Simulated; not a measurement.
# CdS: how well frozen cores do

Does the method matter for CdS? The same cell, functional and mesh are run with full-potential LAPW, PAW with frozen cores and datasets made for this crystal.

Computed with an electronic-structure code (DFT PBEsol, scalar-relativistic, unless a step's input says otherwise).

**Measured values to compare with.**

From “Isotope dependence of band-gap energy”, 2008, arxiv:0807.2152, for a bulk crystal of CdS: band gap 2.5809 ± 0.0002 eV.

The runs below are set against these values where they give the same quantity.

## (1) The system as given

Symmetry: P6_3mc, No. 186, hexagonal system. The conventional cell has a = 4.135 Å, b = 4.135 Å, c = 6.749 Å, α = 90.00°, β = 90.00°, γ = 120.00°. Cd (site symmetry 3m) is surrounded by 4 S at 2.51 to 2.60 Å. Around S (site symmetry 3m) lie 4 Cd at 2.51 to 2.60 Å.

As a file:

```cif
data_structure
_symmetry_space_group_name_H-M 'P6_3mc'
_symmetry_Int_Tables_number 186
_cell_length_a 4.1348
_cell_length_b 4.1348
_cell_length_c 6.7490
_cell_angle_alpha 90.000
_cell_angle_beta 90.000
_cell_angle_gamma 120.000
_cell_volume 99.93
loop_
_atom_site_label
_atom_site_type_symbol
_atom_site_symmetry_multiplicity
_atom_site_Wyckoff_symbol
_atom_site_fract_x
_atom_site_fract_y
_atom_site_fract_z
_atom_site_occupancy
Cd1 Cd 2 b 0.33333 0.66667 0.00000 1
S1 S 2 b 0.33333 0.66667 0.38500 1
```

The file gives the conventional cell by its symmetry; the runs use the cell typed in the input.

The structure is an experimental refinement, used without relaxation.

Atoms are numbered in the order of the input: Cd1, Cd2, S3, S4.

## (2) Full-potential LAPW

Contents of input.yaml:

```yaml
crystal:
  lattice:
    - [4.1347992034, 0.0, 0.0]
    - [-2.0673996017, 3.5808411497, 0.0]
    - [0.0, 0.0, 6.749]
  atoms:
    - { symbol: Cd, position: [0.3333333333, 0.6666666667, 0.0] }
    - { symbol: Cd, position: [0.6666666667, 0.3333333333, 0.5] }
    - { symbol: S, position: [0.3333333333, 0.6666666667, 0.385] }
    - { symbol: S, position: [0.6666666667, 0.3333333333, 0.885] }
kpoints:
  mp_grid: { grid: [7, 7, 4] }
  band_path:
    path:
      - [0.0, 0.0, 0.0]
      - [0.5, 0.0, 0.0]
      - [0.3333333333, 0.3333333333, 0.0]
      - [0.0, 0.0, 0.0]
      - [0.0, 0.0, 0.5]
      - [0.5, 0.0, 0.5]
      - [0.3333333333, 0.3333333333, 0.5]
      - [0.0, 0.0, 0.5]
      - [0.5, 0.0, 0.5]
    npoints: 14
scf:
  occupations: { method: fermi_dirac, width: 0.01 }
hamiltonian:
  xc: pbesol
  pseudopotentials: { kind: all_electron, lapw: { basis_error: 0.001 } }
output:
  forces: true
  stress: true
  eigenvalues: true
  fatbands: true
  populations: true
  dos: { projected: true, de: 0.2, e_range: [-14, 8] }
```

Started as:

```sh
> dft run input.yaml --threads 1 --pin off --max-ram 6144MiB --backend cpu --events-out ev --progress --plain --runs-dir out
```

Log, cut to the lines that bear on the results:

```text
Cd: projections on atomic orbitals take those of the free atom 1s2 2s2 2p6 3s2 3p6 3d10 4s2 4p6 4d10 5s2, of charge +0.00 (hamiltonian.pseudopotentials.projection_atoms)
S: projections on atomic orbitals take those of the free atom 1s2 2s2 2p6 3s2 3p4, of charge +0.00 (hamiltonian.pseudopotentials.projection_atoms)
LAPW: plane waves up to 8.102 Å⁻¹, error target 1.0e-3 eV per atom; small_component_spin mean_spin; S in spheres of 1.089 Å, 14 of its electrons in bands, Dirac shells []; Cd in spheres of 1.421 Å, 20 of its electrons in bands, Dirac shells []
[...]
Pseudopotentials: kind: all_electron
Pseudopotential: Cd, LAPW, valence charge 20, Koelling and Harmon's equation, gaussian nucleus
Pseudopotential: S, LAPW, valence charge 14, Koelling and Harmon's equation, gaussian nucleus
Functional definition: PBEsol
[...]
Crystal: 4 atoms, lattice volume = 99.926 Å³
Basis set: ecut = 250.10858608314928 eV, 917 PW (Γ), exchange–correlation at level 2
Bands: 41, of which v1, the nominal top of the filled ones, is band 34 counted from 1 (33 counted from 0)
Symmetry: 12 space group operations
Space group: P63mc (ITA 186), of the structure as read, at distance tolerance 4.6e-5 Å
k-points: 24 of 196 (time reversal used)
[...]
SCF iter   1: F=—  HF=-326024.708835 eV  |F-HF|=—  |Δ(HF+E_count)|=         —  Δρ=3.61e-2  dr2=2.61e0  ethr=3.84e-3  ⟨swp⟩=2.0  Hψ=6711  notcnv=0
[...]
the basis was enlarged: its passes take 2.9 MiB over the memory plan, 1 of 1 planned eigensolver slots
[...]
SCF iter   9: F=-326023.687650 eV  HF=-326023.687650 eV  |F-HF|=1.69e-8  |Δ(HF+E_count)|=   6.89e-7  Δρ=2.96e-6  dr2=1.41e-8  ethr=9.54e-10  ⟨swp⟩=3.0  Hψ=2960  notcnv=0
[...]
NSCF: frozen V_eff on 113 k-points
SCF converged after 9 iterations
Free energy (F): -326023.687650 eV
[...]
E sigma→0 (E₀):  -326023.687650 eV
Fermi energy:    8.078332 eV
[...]
--- Forces (eV/Å), atoms counted from 1 ---
  atom   1  Cd    -0.00000000    -0.00000000     0.24628593
  atom   2  Cd     0.00000000     0.00000000     0.24628593
  atom   3  S      0.00000000     0.00000000    -0.24629722
  atom   4  S      0.00000000     0.00000000    -0.24629722
[...]
--- Stress (GPa, compression-positive) ---
        0.149136       0.000000      -0.000000
       -0.000000       0.149136      -0.000000
       -0.000000      -0.000000      -1.893216
  P = ⅓ Tr σ = -0.5316 GPa (-5.316 kbar)
--- Band table (eV; the first three rows and the last of 24) ---
[...]
--- Löwdin populations: 4 sites ---
  site symbol       q [e]
     0     Cd     46.7309
     1     Cd     46.7309
     2      S     17.0727
     3      S     17.0727
  spilling = 0.003069 (of n_electrons = 128.000000)
```

Run time: 44 s. Hardware: 1 thread of Intel Xeon 6975P-C (Granite Rapids), shared host; peak memory 0.41 GiB.

In short: pressure -0.53 GPa; gap 1.09 eV, direct at Γ; largest force 0.246 eV/Å.

Levels at the path's labelled points, in eV from the valence-band top:

```
point  band 31  band 32  band 33  band 34  band 35  band 36  band 37
    Γ    -0.71    -0.04     0.00     0.00     1.09     2.60     6.37
    M    -2.59    -1.89    -1.24    -0.84     3.61     3.74     4.99
    K    -3.14    -1.79    -1.79    -1.78     4.65     5.03     5.03
    Γ    -0.71    -0.04     0.00     0.00     1.09     2.60     6.37
    A    -0.37    -0.37    -0.37    -0.37     2.71     2.71     5.98
    L    -1.39    -1.39    -1.29    -1.29     3.39     3.39     5.19
    H    -2.51    -2.51    -1.08    -1.08     4.28     4.28     6.05
    A    -0.37    -0.37    -0.37    -0.37     2.71     2.71     5.98
    L    -1.39    -1.39    -1.29    -1.29     3.39     3.39     5.19
```

States per cell in windows of 1 eV (zero at the valence-band top; grid of 0.20 eV, so sharp peaks spill over the borders):

```
from  to  total  Cd 4d  S 3p  Cd 5s
 -10  -9   0.00   0.00  0.00   0.00
  -9  -8   0.00   0.00  0.00   0.00
  -8  -7  17.58  16.79  0.65   0.07
  -7  -6   2.42   2.16  0.03   0.03
  -6  -5   0.00   0.00  0.00   0.00
  -5  -4   0.96   0.03  0.61   0.30
  -4  -3   2.30   0.13  1.45   0.58
  -3  -2   2.17   0.12  1.78   0.13
  -2  -1   4.55   0.26  4.02   0.06
  -1   0   2.02   0.14  1.81   0.00
   0   1   0.00   0.00  0.00   0.00
   1   2   0.03   0.00  0.00   0.02
   2   3   0.32   0.00  0.07   0.17
   3   4   2.27   0.01  0.47   1.01
   4   5   1.40   0.00  0.31   0.53
   5   6   3.53   0.01  0.32   0.37
```

## (3) PAW with frozen cores

Changes to input.yaml since step 2:

```diff
@@ -28,3 +28,3 @@
   xc: pbesol
-  pseudopotentials: { kind: all_electron, lapw: { basis_error: 0.001 } }
+  pseudopotentials: { kind: paw }
 output:
@@ -33,4 +33,9 @@
   eigenvalues: true
-  fatbands: true
+  efg: { contact_densities: true }
   populations: true
+  bader: true
   dos: { projected: true, de: 0.2, e_range: [-14, 8] }
+  write_density: true
+  write_potential: true
+  elf: true
+  volumetric_format: npy
```

Started as:

```sh
> dft run input.yaml --threads 1 --pin off --max-ram 6144MiB --backend cpu --events-out ev --progress --plain --runs-dir out
```

Log:

```text
Cd: output.efg is read without spin–orbit coupling, which moves field gradients at and beside such atoms by some per cent and up to a factor of two; PAW files take it under magnetization.noncollinear and magnetization.spin_orbit
Engine: dft
Pseudopotentials: kind: paw
Pseudopotential: Cd, paw, valence charge 20, recommended cutoff 420 eV (normal)
Pseudopotential: S, paw, valence charge 6, recommended cutoff 420 eV (normal)
Functional definition: PBEsol
  exchange = pbesol_x
  correlation = pbesol_c
Crystal: 4 atoms, lattice volume = 99.926 Å³
Basis set: ecut = 420 eV, 1967 PW (Γ), exchange–correlation on 60×60×96 points (8 copies of the dense FFT grid, shifted against one another)
Bands: 32, of which v1, the nominal top of the filled ones, is band 26 counted from 1 (25 counted from 0)
Symmetry: 12 space group operations
Space group: P63mc (ITA 186), of the structure as read, at distance tolerance 4.6e-5 Å
k-points: 24 of 196 (time reversal used)
Non-local potential: Cd, projectors of the file, l = 0: 3, l = 1: 2, l = 2: 2, l = 3: 1
Non-local potential: S, projectors of the file, l = 0: 2, l = 1: 2, l = 2: 2
PAW form: soft (Blöchl's): semilocal exchange-correlation on the pseudo side does not see the compensation charge
PAW frozen core: Cd, regenerated for the run's functional, and the local potential with it (the file was generated under x = pbe(κ = 0.804, μ = 0.2195149727645171), c = pbe(β = 0.06672455060314922))
PAW frozen core: S, regenerated for the run's functional, and the local potential with it (the file was generated under x = pbe(κ = 0.804, μ = 0.2195149727645171), c = pbe(β = 0.06672455060314922))
PAW one-centre angular grid: Cd, 590 points (default); XC on 64 Gauss nodes
PAW one-centre angular grid: S, 110 points (default); XC on 64 Gauss nodes
Initial density: superposition of atomic densities (neutral atoms: chi_scale 0, normalization atom), corrected by the library's trained network
Initial wavefunctions: pseudopotential atomic-orbital guess
Functional: x = pbesol(κ = 0.804, μ = 0.12345679012345678), c = pbesol(β = 0.046)
SCF iter   1: F=—  HF=-18140.444203 eV  |F-HF|=—  |Δ(HF+E_count)|=         —  Δρ=5.20e-3  dr2=3.65e-2  ethr=1.77e-3  ⟨swp⟩=6.2  Hψ=3156  notcnv=0
preconditioner: auto → Resta (q_TF=auto, 2.447 Å⁻¹)  ε∞=4.8  [insulator: Δε(μ)=1.019 eV  Ē_g=11.504 eV  σ=0.010 eV  W_gap=1.00  n_scr=22 (ndim 8)  ℏωp=22.3 eV  f_vac=0.129  D(μ)=0.00/eV (n_scr^D=0)  ε∞_Penn≈4.8]
SCF iter   2: F=—  HF=-18140.435290 eV  |F-HF|=—  |Δ(HF+E_count)|=   8.91e-3  Δρ=1.98e-3  dr2=6.23e-3  ethr=7.01e-5  ⟨swp⟩=2.9  Hψ=1472  notcnv=0  defer=40
SCF iter   3: F=—  HF=-18140.433720 eV  |F-HF|=—  |Δ(HF+E_count)|=   1.57e-3  Δρ=4.68e-4  dr2=2.58e-4  ethr=1.20e-5  ⟨swp⟩=2.0  Hψ=1219  notcnv=0  defer=40
SCF iter   4: F=—  HF=-18140.433790 eV  |F-HF|=—  |Δ(HF+E_count)|=   6.96e-5  Δρ=2.02e-4  dr2=5.74e-5  ethr=4.97e-7  ⟨swp⟩=2.7  Hψ=1156  notcnv=0  defer=40
SCF iter   5: F=—  HF=-18140.433803 eV  |F-HF|=—  |Δ(HF+E_count)|=   1.35e-5  Δρ=5.10e-5  dr2=3.61e-6  ethr=1.10e-7  ⟨swp⟩=2.6  Hψ=1243  notcnv=0  defer=40
SCF iter   6: F=—  HF=-18140.433811 eV  |F-HF|=—  |Δ(HF+E_count)|=   7.59e-6  Δρ=1.39e-5  dr2=2.78e-7  ethr=6.95e-9  ⟨swp⟩=2.0  Hψ=1160  notcnv=0  defer=40
SCF iter   7: F=-18140.433812 eV  HF=-18140.433812 eV  |F-HF|=3.87e-8  |Δ(HF+E_count)|=   6.97e-7  Δρ=3.18e-6  dr2=1.45e-8  ethr=1.92e-10  ⟨swp⟩=12.5  Hψ=5325  notcnv=0
SCF 1 converged in 7 iterations: F = -18140.433812 eV  dr2 = 1.45e-8
NSCF: frozen V_eff on 113 k-points
SCF converged after 7 iterations
Free energy (F): -18140.433812 eV
Harris-Foulkes:  -18140.433812 eV  (|F-HF|=3.87e-8)
Internal energy: -18140.433812 eV  (E = F + TS)
E sigma→0 (E₀):  -18140.433812 eV
Fermi energy:    7.245275 eV
--- Per-component energies (eV) ---
  E_band       = -1022.152539
  E_kinetic    = 1222.238431
  E_local      = -8058.352482  (includes V_loc(G=0)·N_el)
  E_nonlocal   = 130.892484
  E_hartree    = 3694.253773
  E_xc         = -542.286132
  E_vxc        = -615.662361  (∫ρ·V_xc dr)
  E_paw        = -9196.529369  (= ΣΔE_a)
  E_vpaw       = -1089.777123  (= ΣTr[D̂ρ^β])
  E_aug_tail   = 0.000029  (compensation charges beyond the density's cutoff)
  E_ewald      = -5391.458364
  E_core_change = 0.807818  (= ΣΔE_core)
  E_smearing   = -0.000000  (= −TS)
  E_closure    = 0.000000  (closes the sum)
  Σ components = -18140.433812   (vs F -18140.433812, Δ=0.00e0)
--- Forces (eV/Å), atoms counted from 1 ---
  atom   1  Cd     0.00000000     0.00000000     0.24601670
  atom   2  Cd    -0.00000000    -0.00000000     0.24601670
  atom   3  S      0.00000000     0.00000000    -0.24600527
  atom   4  S      0.00000000     0.00000000    -0.24600527
  max |Σ_I F_I| component: 2.29e-5 eV/Å
--- Stress (GPa, compression-positive) ---
        0.122280       0.000000      -0.000000
        0.000000       0.122280       0.000000
       -0.000000       0.000000      -1.915702
  P = ⅓ Tr σ = -0.5570 GPa (-5.570 kbar)
--- PAW observables at the nuclei: V_zz in 10²¹ V/m², potentials from the cell's mean, atoms counted from 1 ---
  atom   1  Cd V_zz =    +3.146188   η = 0.0000   by run symmetry: allowed
            electrostatic potential = -7703.848331 V   contact ρ = 1034374.515178 e/Å³
  atom   2  Cd V_zz =    +3.146188   η = 0.0000   by run symmetry: allowed
            electrostatic potential = -7703.848331 V   contact ρ = 1034374.515178 e/Å³
  atom   3  S  V_zz =    -0.684865   η = 0.0000   by run symmetry: allowed
            electrostatic potential = -1633.278586 V   contact ρ = 19699.608870 e/Å³
  atom   4  S  V_zz =    -0.684865   η = 0.0000   by run symmetry: allowed
            electrostatic potential = -1633.278586 V   contact ρ = 19699.608870 e/Å³
--- Band table (eV; the first three rows and the last of 24) ---
  k-point 0: bands = ["-94.4767", "-94.4767", "-55.5805", "-55.5799", "-55.5785", "-55.5785", "-55.5784", "-55.5784", "-5.6411", "-5.2166", "-0.9991", "-0.9991", "-0.9298", "-0.9298", "-0.9262", "-0.5501", "-0.5501", "-0.4575", "-0.4575", "-0.1087", "2.4136", "5.9905", "5.9905", "6.6589", "6.6985", "6.6985", "7.7850", "9.2992", "13.0700", "13.0700", "13.3302", "14.1194"]
  k-point 1: bands = ["-94.4767", "-94.4767", "-55.5804", "-55.5800", "-55.5784", "-55.5784", "-55.5784", "-55.5784", "-5.5777", "-5.2766", "-0.9919", "-0.9919", "-0.9429", "-0.9429", "-0.8819", "-0.5339", "-0.5339", "-0.4684", "-0.4684", "-0.3640", "3.0073", "5.6594", "6.0887", "6.0887", "6.5890", "6.5890", "8.6807", "9.3844", "12.8191", "13.1332", "13.1332", "13.5955"]
  k-point 2: bands = ["-94.4767", "-94.4767", "-55.5802", "-55.5802", "-55.5784", "-55.5784", "-55.5784", "-55.5784", "-5.4255", "-5.4255", "-0.9704", "-0.9704", "-0.9704", "-0.9704", "-0.7078", "-0.7078", "-0.4986", "-0.4986", "-0.4986", "-0.4986", "4.2627", "4.2627", "6.3332", "6.3332", "6.3332", "6.3332", "9.4052", "9.4052", "12.6823", "12.6823", "13.3965", "13.3965"]
  k-point 23: bands = ["-94.4767", "-94.4767", "-55.5802", "-55.5802", "-55.5788", "-55.5788", "-55.5787", "-55.5787", "-5.1049", "-5.1049", "-0.7865", "-0.7865", "-0.7633", "-0.7633", "-0.5802", "-0.5802", "-0.5116", "-0.5116", "-0.0093", "-0.0093", "2.6594", "2.6594", "4.3380", "4.3380", "5.5926", "5.5926", "10.9272", "10.9272", "12.6268", "12.6268", "13.1508", "13.1508"]
--- Löwdin populations: 4 sites ---
  site symbol       q [e]
     0     Cd     18.7382
     1     Cd     18.7382
     2      S      7.0596
     3      S      7.0596
  spilling = 0.007777 (of n_electrons = 52.000000)
--- Bader charges: 4 sites ---
  site symbol  charge [e]  shift [e]
     0     Cd      0.8246     0.0036
     1     Cd      0.8247     0.0036
     2      S     -0.8246     0.0036
     3      S     -0.8247     0.0036
  estimated error of the sums over rays = 3.2e-4 e
```

It took 33 s on 1 thread of Intel Xeon 6975P-C (Granite Rapids), shared host; peak memory 0.51 GiB.

In short: pressure -0.56 GPa; gap 1.09 eV, direct at Γ; largest force 0.246 eV/Å; Vzz Cd1 3.15 (η = 0.00), S3 -0.68 (η = 0.00) (10²¹ V/m²).

```
atom  Bader charge (e)  basin volume (Å³)
 Cd1             +0.82              21.29
  S3             -0.82              28.67
```

Density in a lattice plane of the grid's cell (edges 4.13 and 6.75 Å, at 0.333 of the third edge), which holds Cd and S.

Ten even steps from '0' (0.02 e/Å³) to '9' (24.55 e/Å³):
```
00000000000000
00000000000000
00000000000000
00000000000000
00000000000000
00000000000000
00000000000000
00000000011000
00000001365200
00000001599400
00000001365200
00000000011000
00000000000000
00000000000000
00000000000000
00000000000000
00000000000000
00000000000000
00000000000000
00000000000000
```
Columns run along the first of these edges and rows up along the second, over one cell in 14 and 20 even steps from the bottom left corner. Atoms in the plane (fractional): Cd at (0.67, 0.50), S at (0.67, 0.89).

ELF in the same plane.

Ten even steps from ' ' (0.02) to '@' (0.89):
```
--........==%%@@%%++**%%@@##
==......::++@@@@++    **@@%%
==..  ..::**@@@@++..::##@@%%
==..    ::++%%@@@@%%%%@@@@##
::      ..--**%%@@@@@@%%##++
          ..::--========--::
            ................
..        ....::======--::..
..::::::....::==**####++--..
::==++++--..::==##@@@@**==::
--++##**++::..==**####++--..
==**####**--..::==++==--::..
==**####**==....::::::::..::
==++****++--..............::
::--====--::              ..
  ........                  
    ....                    
..............::======--::..
............--**##%%%%##++--
::........--**%%@@@@@@@@%%++
```
Columns run along the first of these edges and rows up along the second, over one cell in 14 and 20 even steps from the bottom left corner. Atoms in the plane (fractional): Cd at (0.67, 0.50), S at (0.67, 0.89).

Both are smooth fields of the valence electrons: close to the nuclei they are not physical.

Maxima of ELF outside the ion cores: 0.88 in the shell around S, 0.8 Å from S.

[end of part 1 of 2]
